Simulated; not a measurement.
A crystal relaxed with r2SCAN has space group Cc (No. 9) and a = 11.819 Å, b = 6.779 Å, c = 7.391 Å, β = 121.1°.

```tsv
atom	site	x	y	z
Xx	4a	0.9583	0.4034	0.8706
Xx	4a	0.7994	0.9343	0.8827
Se	4a	0.5016	0.5890	0.0121
Se	4a	0.8286	0.5862	0.9864
Se	4a	0.6622	0.0889	0.9981
```

With r2SCAN the valence top lies at Γ–C (0.37 of the way from Γ) and the conduction bottom at Γ, 2.52 eV higher; the smallest vertical gap, at Γ, is 2.54 eV. The HSE06 gap is indirect, 2.90 eV (Γ–C (0.37 of the way from Γ) to Γ), below the direct gap of 2.92 eV at Γ. Least and direct gap differ so little that the kind isn't settled. Meshes: r2SCAN 4×4×4, HSE06 4×4×2. r2SCAN's ε∞ is 5.2, 5.3 and 5.5 along x, y and z.

Q: Which element is Xx?
A. In
B. Al
C. Ga
D. B

A: B. Xx is Al: a 10-atom cell of Al2Se3 (Cc) from a materials database. Around Al lie 4 Se at 2.31–2.44 Å; around Al lie 4 Se at 2.32–2.45 Å; around Se lie 2 Al at 2.31–2.32 Å; around Se lie 3 Al at 2.43–2.45 Å; around Se lie 3 Al at 2.43–2.44 Å.

(Simulation; spin polarisation is off.)

Spin-orbit coupling is left out.

Where an edge lies off the special points, it is a point of the mesh or the k point where a search put PBE's edge or least direct gap, reused for the other functionals, whose own edges may lie a little apart.

The meshes of the hybrids are coarse, so their gaps aren't converged to the digits shown.

For a response run the program warns that the ground state's bands aren't all converged, so ε∞ carries an extra error.

Run times: 8 timed runs behind this (inputs of 10 atoms) took 16 s to 3.1 min of wall time each (median 79 s), on 2 threads of AMD EPYC 7R13 (Zen 3), plus one NVIDIA H100 GPU for 3 of the runs. Among them: r2SCAN single point, 32 s on 2 threads; r2SCAN relaxation, 2 min on 2 threads. Each time covers all that its run computed. The hosts were shared with other jobs. The program was a development build.
